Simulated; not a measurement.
A 4-atom cell of SnPbTeSe (R3m) from a materials database, relaxed with r2SCAN+rVV10, was run under altered settings. All numbers are computed, without spin polarisation but where a row says otherwise.

```
Sn Te Pb Se
1.0
     2.20559    1.27340    7.19479
    -2.20559    1.27340    7.19479
     0.00000   -2.54680    7.19479
Sn Te Pb Se
1 1 1 1
Direct
  0.49369 0.49369 0.49369
  0.24791 0.24791 0.24791
  0.00470 0.00470 0.00470
  0.75370 0.75370 0.75370
```

The base run's other keys:
```yaml
kpoints:
  mp_grid: { grid: [4, 4, 4] }
hamiltonian:
  xc: hse06
scf:
  occupations: { method: fixed }
  n_extra_bands: 5
```

It takes 20 iterations with 2413 plane waves at 420 eV and 13 k points, and leaves a mean stress of +0.66 GPa. The gap over this mesh is 0.433 eV. It ran on 4 threads of Arm Neoverse N1, on a shared host.

Outcomes, with energy and stress as changes against the base:

| setting | outcome | ΔF (meV/atom) | Δ mean stress (GPa) | gap on the mesh (eV) | iterations | wall time |
| --- | --- | --- | --- | --- | --- | --- |
| PBE hybrid, exx coeff 0.35, omega 0.2078 1/Å | converged | – | -0.4 | 0.572 | 23 | 91 s |
| PBE hybrid, exx coeff 0.1, omega 0.2078 1/Å | converged | – | +0.6 | 0.252 | 18 | 75 s |
| PBE hybrid, exx coeff 0.3, omega 0.5 1/Å | converged | – | +0.2 | 0.252 | 20 | 80 s |
| scf.n_extra_bands: 1 | converged | 0.0 | 0.0 | 0.433 | 24 | 87 s |

A dash marks a value that wasn't obtained or can't be compared. Stress is positive in compression. The base took 79 s.

- PBE hybrid, exx coeff 0.35, omega 0.2078 1/Å. That is 35 % exact exchange, screened with ω = 0.2078 1/Å, against HSE06's 25 % screened at 0.208 1/Å. The mean stress moves by -0.4 GPa and the gap on the mesh by +0.139 eV (to 0.572). Totals of different functionals aren't comparable.
- PBE hybrid, exx coeff 0.1, omega 0.2078 1/Å. That is 10 % exact exchange, screened with ω = 0.2078 1/Å, against HSE06's 25 % screened at 0.208 1/Å. The mean stress moves by +0.6 GPa and the gap on the mesh by -0.182 eV (to 0.252). Totals of different functionals aren't comparable.
- PBE hybrid, exx coeff 0.3, omega 0.5 1/Å. That is 30 % exact exchange, screened with ω = 0.5 1/Å, against HSE06's 25 % screened at 0.208 1/Å. The mean stress moves by +0.2 GPa and the gap on the mesh by -0.181 eV (to 0.252). Totals of different functionals aren't comparable.

Within 1 meV an atom, 0.1 GPa and 0.005 eV of the base stay: scf.n_extra_bands: 1.

Spin-orbit coupling is left out; in compounds of Pb, Bi, Tl or Hg it can lower a gap by up to about 1 eV, split its edges or invert the bands.

The program warns that its thresholds are loose for a hybrid's stress.
